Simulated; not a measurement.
**TiSe2 under changes of volume**

One of the cells (21.671 Å³/atom); the others are scaled copies at fixed shape and fractional positions:

```
Se Ti
1.0
     3.53600    0.00000    0.00000
    -1.76800    3.06227    0.00000
     0.00000    0.00000    6.00400
Se Ti
2 1
Direct
  0.66667 0.33333 0.74480
  0.33333 0.66667 0.25520
  0.00000 0.00000 0.00000
```

- Program: an electronic-structure code
- Functional: RPBE
- Dispersion: D4
- Potentials or basis: all-electron LAPW, scalar-relativistic
- Cutoff: 249 eV (chosen from the basis error)
- Basis error allowed: 0.002 eV/atom
- k mesh: 9 × 9 × 5
- Occupations: gaussian, width 0.05 eV
- Spin: no spin polarisation
- Hubbard terms: Ti d U = 4 eV

```csv
volume (Å³/atom),energy over the lowest point (meV/atom),pressure (GPa),largest force (eV/Å)
20.371,51.11,8.7,0.958
20.804,?,?,?
21.237,15.68,4.5,0.465
21.671,5.85,2.7,0.247
22.104,0.77,1.1,0.047
22.538,0.00,-0.5,0.140
22.971,3.12,-1.8,0.314
```

Q: What does the run at 20.804 Å³/atom give?

A: Energy over the lowest point 30.61 meV/atom; pressure 6.5 GPa; largest force 0.702 eV/Å.

Worked out: A Birch-Murnaghan fit of order 3 (a polynomial in V^(-2/3)) to the other rows has its minimum at 22.40 Å³/atom with B0 = V·E''(V) = 77 GPa and B' = 3.6 at fixed shape and positions, which overstates the stiffness. It gives 30.59 meV/atom at 20.804 Å³/atom, against the run's 30.61, and -dE/dV = 6.5 GPa, against 6.5.

Energies are extrapolated to zero smearing.

Caveats: U is the effective U less J, on atomic orbitals that reach past the spheres; U without spin polarisation on a metal has little footing (some runs).

Run times: 7 timed runs behind this (RPBE+D4+U single point; inputs of 3 atoms) took 13 to 16 s of wall time each (median 13 s), on 2 threads of Arm Neoverse V2. Launch command: `dft run input.yaml --threads 2 --pin off --max-ram 6144MiB --backend cpu --events-out ev --progress --plain --runs-dir out`. The hosts were shared, and the program was a development build.
